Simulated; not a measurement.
All numbers below come from an electronic-structure code, DFT PBE, scalar-relativistic, plane waves, PAW. All cells share a 420 eV cutoff and Γ-centred k meshes spaced at most about 0.3 Å⁻¹ (2π included). No spin polarisation.

All energies are static (0 K, no zero-point motion).

Two relaxed structures of BBr3:

1.

```cif
data_structure
_symmetry_space_group_name_H-M 'P6_3/m'
_symmetry_Int_Tables_number 176
_cell_length_a 7.0716
_cell_length_b 7.0716
_cell_length_c 7.9830
_cell_angle_alpha 90.000
_cell_angle_beta 90.000
_cell_angle_gamma 120.000
_cell_volume 345.72
loop_
_atom_site_label
_atom_site_type_symbol
_atom_site_symmetry_multiplicity
_atom_site_Wyckoff_symbol
_atom_site_fract_x
_atom_site_fract_y
_atom_site_fract_z
_atom_site_occupancy
B1 B 2 c 0.33333 0.66667 0.25000 1
Br1 Br 6 h 0.08119 0.38191 0.25000 1
```

2.

```cif
data_structure
_symmetry_space_group_name_H-M 'R-3:H'
_symmetry_Int_Tables_number 148
_cell_length_a 6.9108
_cell_length_b 6.9108
_cell_length_c 24.4031
_cell_angle_alpha 90.000
_cell_angle_beta 90.000
_cell_angle_gamma 120.000
_cell_volume 1009.32
loop_
_atom_site_label
_atom_site_type_symbol
_atom_site_symmetry_multiplicity
_atom_site_Wyckoff_symbol
_atom_site_fract_x
_atom_site_fract_y
_atom_site_fract_z
_atom_site_occupancy
B1 B 6 c 0.66667 0.33333 0.08209 1
Br1 Br 18 f 0.28019 0.27199 0.25124 1
```

Question: Which would you expect to be lower, and how large is the difference?

Answer: They are level within the accuracy (under 1 meV/atom apart). Cell 1 has space group P6_3/m (No. 176), 43.2 Å³/atom and a gap of 3.86 eV on its mesh; cell 2 has space group R-3 (No. 148), 42.1 Å³/atom and a gap of 3.78 eV. In cell 1, B has 3 Br at 1.91 Å; Br has 1 B at 1.91 Å. In cell 2, around B lie 3 Br at 1.91 Å; Br has 1 B at 1.91 Å. Origin: cell 1, reached from a cell as deposited in COD, among other starts; cell 2, invented.

Weakly bound directions are ill-defined at this level, which has no dispersion term (P6_3/m, R-3), and this can change margins and order among such cells. Kohn–Sham gaps at this level usually fall short of measured ones. Cells relaxed within their symmetry can be saddle points.
